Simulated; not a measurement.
**Two runs on RbAu**

The geometry is COD entry 1517938, unchecked; take it as a test cell. The listed cell was then made from it by scaling, straining or moving an atom.

First run: DFT, r2SCAN, all-electron LAPW, scalar-relativistic.

Command: `dft run input.yaml --threads 1 --pin off --max-ram 2048MiB --backend cpu --events-out ev --progress --plain --runs-dir out` The run took 2.7 min on 1 thread of Arm Neoverse V1 (shared host), peak memory 0.52 GiB.

```yaml
crystal:
  lattice:
    - [4.098, 0.0, 0.0]
    - [0.0, 4.098, 0.0]
    - [0.0, 0.0, 4.098]
  atoms:
    - { symbol: Rb, position: [0.5014243, 0.49137154, 0.5098253] }
    - { symbol: Au, position: [-0.00684474, 0.00671584, 0.01176664] }
kpoints:
  mp_grid: { grid: [6, 6, 6] }
scf:
  occupations: { method: fermi_dirac, width: 0.05 }
hamiltonian:
  xc: r2scan
  pseudopotentials: { kind: all_electron, lapw: { basis_error: 0.001 } }
output:
  forces: true
  stress: true
relax:
  f_tol: 0.01
  max_steps: 80
  cell: {}
```

Result: converged; relaxed volume 34.439 Å³/atom; 23 SCF iterations in all.

Spin–orbit coupling is left out, though it moves levels of the heavy atoms by tenths of an eV or more.

A second run of a changed input logged this at its end:

```
Error: inconsistent input (magnetization.spin_polarized): false but per-atom `spin:`, `per_species`, `initial_magnetization`, `magnetic_field`, or `spin_locking` is set
```

What was wrong with the input?

A moment without spin polarisation, by this change (others could give a like log):
```diff
@@ -5,5 +5,5 @@
     - [0.0, 0.0, 4.098]
   atoms:
-    - { symbol: Rb, position: [0.5014243, 0.49137154, 0.5098253] }
+    - { symbol: Rb, position: [0.5014243, 0.49137154, 0.5098253], spin: 2.0 }
     - { symbol: Au, position: [-0.00684474, 0.00671584, 0.01176664] }
 kpoints:
@@ -11,4 +11,5 @@
 scf:
   occupations: { method: fermi_dirac, width: 0.05 }
+  max_iter: 75
 hamiltonian:
   xc: r2scan
```
